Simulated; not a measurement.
Crystal: Cd2SeS.

```
Cd Se S
1.0
     4.29765    0.00000    0.00000
    -2.14883    3.72188    0.00000
     0.00000    0.00000    7.00787
Cd Se S
2 1 1
Direct
  0.33333 0.66667 0.00964
  0.00000 0.00000 0.49023
  0.33333 0.66667 0.62575
  0.00000 0.00000 0.12238
```

The cell comes from a database or a generator and needn't be the stable form of this composition.

Base run:

```yaml
Program: an electronic-structure code
Functional: r2SCAN
Potentials_or_basis: all-electron LAPW, scalar-relativistic
Cutoff: 246 eV
Density_cutoff: 983 eV
Basis_error_allowed: 0.002 eV/atom
k_mesh: 7 × 7 × 4
Occupations: fermi-dirac, width 0.05 eV
Spin: no spin polarisation
```

Its results: band gap on the k mesh 1.15 eV, direct; pressure -1.7 GPa; largest force 0.025 eV/Å.

**Question.** After a change of settings the same cell gave: band gap on the k mesh 1.15 eV, direct; pressure -1.3 GPa; largest force 0.046 eV/Å. Which change was it?
A. functional from r2SCAN to LDA
B. functional from r2SCAN to PBEsol; potentials or basis from all-electron LAPW, scalar-relativistic to all-electron LAPW, non-relativistic
C. functional from r2SCAN to PBEsol; basis error allowed from 0.002 eV/atom to 0.001 eV/atom
D. functional from r2SCAN to PBEsol; potentials or basis from all-electron LAPW, scalar-relativistic to all-electron PAW datasets made for the crystal

**Answer.** B.

Caveats: relativity is left out, which matters for the heavier elements (some runs).

Not every run made on this cell is shown here.

Wall times with 4 atoms in the input: PBEsol single point, 39 s; PBEsol band structure (4 runs), 22 to 46 s each; LDA band structure, 42 s; r2SCAN band structure, 49 s. They ran on 2 threads of Arm Neoverse V2. Launch command: `dft run input.yaml --threads 2 --pin off --max-ram 8192MiB --backend cpu --events-out ev --progress --plain --runs-dir out`. Each time covers all that its run computed. The hosts were shared with other jobs. The program was a development build.
